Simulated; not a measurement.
Level of theory: DFT PBE, scalar-relativistic, plane waves, PAW. All cells share a 420 eV cutoff and Γ-centred k meshes spaced at most about 0.3 Å⁻¹ (about 0.25 or finer for metals, 2π included). No spin polarisation.

These are static total energies at zero pressure.

Problem. Order these relaxed structures of ReSe2 by energy, lowest first, with the energy over the lowest of them.
A.

Space group R-3m:H (No. 166). a = 3.187 Å, b = 3.187 Å, c = 21.746 Å, α = 90.00°, β = 90.00°, γ = 120.00°
| atom | site | symmetry | x | y | z |
| --- | --- | --- | --- | --- | --- |
| Re | 3a | -3m | 0.0000 | 0.0000 | 0.0000 |
| Se | 6c | 3m | 0.3333 | 0.6667 | 0.9185 |

B.

Space group P6_3/mmc (No. 194). a = 3.460 Å, b = 3.460 Å, c = 14.683 Å, α = 90.00°, β = 90.00°, γ = 120.00°
```
atom  site  symmetry       x       y       z
  Re    2b      -6m2  0.0000  0.0000  0.2500
  Se    4f       3m. 0.3333  0.6667  0.1450
```

Solution. B (0 meV/atom), A (67 meV/atom). Counting Se atoms around Re (those within 1.25 times the shortest such distance or 1.15 times the sum of covalent radii): B has Re 6; A has Re 6. Both come from invented guesses. The lowest form computed isn't among them: it has space group P-1 (No. 2), 24.6 Å³/atom, is reached from a Materials Project cell and lies 0.31 eV/atom below the best shown.

Weakly bound directions are ill-defined at this level, which has no dispersion term (P6_3/mmc, R-3m), and this can change margins and order among such cells. These runs have no spin–orbit coupling, which can matter for Re. In R-3m an odd number of electrons in the primitive cell allows no gap without spin; a larger cell or a magnetic state could open one. A magnetic state wasn't ruled out in cells without spin, among them R-3m. Cells relaxed within their symmetry can be saddle points. Some structure types and database cells were kept out of the candidates from the start, so a known form may be missing.
